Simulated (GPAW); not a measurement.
Crystal: ScF3.

```
CELL_PARAMETERS angstrom
4.01245 0.00000 0.00000
0.00000 4.01245 0.00000
0.00000 0.00000 4.01245
ATOMIC_POSITIONS crystal
Sc 0.00000 0.00000 0.00000
F 0.00000 0.00000 0.50000
F 0.00000 0.50000 0.00000
F 0.50000 0.00000 0.00000
```

| Item | Value |
| --- | --- |
| Program | GPAW 26.7.0 |
| Task | relaxation of cell and atoms |
| Functional | revPBE |
| Dispersion | D3(BJ)+ATM |
| Potentials or basis | the program's PAW data sets (release 1.2.1) made for this functional |
| Cutoff | 800 eV |
| Basis | pw |
| k mesh | 7 × 7 × 7 |
| Occupations | fermi-dirac, width 0.05 eV |
| Spin | no spin polarisation |

At the start: pressure 2.8 GPa; volume 16.15 Å³/atom.

Q: How do energy, volume and symmetry change on relaxing?

A: Over 3 steps the energy falls by 8.2 meV/atom and the volume is 16.60 Å³/atom (+2.8 %); space group Pm-3m (No. 221, to 0.05 Å).

The path:
```csv
step,energy change (eV),largest force (eV/Å),pressure (GPa),volume (Å³)
1,0.0000,0.0000,2.83,64.60
2,-0.0051,0.0000,2.51,64.80
3,-0.0327,0.0000,0.08,66.41
```

Final structure:
```
Sc F
1.0
     4.04968    0.00000    0.00000
     0.00000    4.04968    0.00000
     0.00000    0.00000    4.04968
Sc F
1 3
Direct
  0.00000 0.00000 0.00000
  0.00000 0.00000 0.50000
  0.00000 0.50000 0.00000
  0.50000 0.00000 0.00000
```

Caveat: the real-space grid changes only in steps as the cell moves.

Time and hardware: the GPAW run behind this (4 atoms in its input) took 94 s (wall time) on one thread of Arm Neoverse V2. The host was shared with other jobs, which can slow a run.
